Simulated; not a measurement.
**SnS — ¹¹⁹Sn Mössbauer parameters**

Cell: a computed structure from the Materials Project (it need not be an observed phase).

```cif
data_structure
_symmetry_space_group_name_H-M 'P 1'
_symmetry_Int_Tables_number 1
_cell_length_a 11.3920
_cell_length_b 3.9569
_cell_length_c 4.5328
_cell_angle_alpha 90.000
_cell_angle_beta 90.000
_cell_angle_gamma 90.000
_cell_volume 204.32
loop_
_atom_site_label
_atom_site_type_symbol
_atom_site_fract_x
_atom_site_fract_y
_atom_site_fract_z
_atom_site_occupancy
Sn1 Sn 0.62163 0.25000 0.36954 1
Sn2 Sn 0.37837 0.75000 0.63046 1
Sn3 Sn 0.87837 0.75000 0.86954 1
Sn4 Sn 0.12163 0.25000 0.13046 1
S5 S 0.34750 0.25000 0.01060 1
S6 S 0.65250 0.75000 0.98940 1
S7 S 0.15250 0.75000 0.51060 1
S8 S 0.84750 0.25000 0.48940 1
```

Atom numbers follow the list; atoms alike are taken as one site, whose name carries the number of the first.

Computed with an electronic-structure code: DFT, PBE, plane waves and PAW, scalar-relativistic, 420 eV cutoff, Γ-centred 3×8×7 k-points, Fermi–Dirac smearing 0.01 eV.

Isomer shifts (against SnO₂) follow from the electron density at the nucleus, δ = α(ρ − ρ₀), with α = 0.099 mm s⁻¹ a₀³ and ρ₀ = 183191.44 a₀⁻³ from a line fitted to 8 measured compounds at this level of theory (rms miss 0.12 mm/s). ΔE_Q = ½eQV_zz(1 + η²/3)^½ with Q = -0.132 b for the 23.9 keV state.

Task: Give the isomer shift and quadrupole splitting of each Sn site.

Result: 

```
site       atoms         first shell  ρ − ρ₀ (a₀⁻³)  δ (mm/s)  ΔE_Q (mm/s)     η
  Sn  1, 2, 3, 4  3 S at 2.63–2.65 Å           33.1      3.27         1.06  0.31
```

The shift of Sn is typical of Sn(II), and the large splitting points to a stereochemically active lone pair.

Without spin–orbit coupling (the program notes it for Sn) the gradients can shift by some per cent, and by up to a factor of two, as the program warns. Shifts outside the range of the fitted compounds (-0.5 to 3.2 mm/s for Sn) are extrapolations.

Hardware: 1 thread of Arm Neoverse N1 (aarch64; 36 cores open to the job, memory cap 3.0 GiB, no GPU), a shared host with a load of 0.8 a core. Wall time 59 s, CPU time 59 s, peak memory 0.59 GiB.
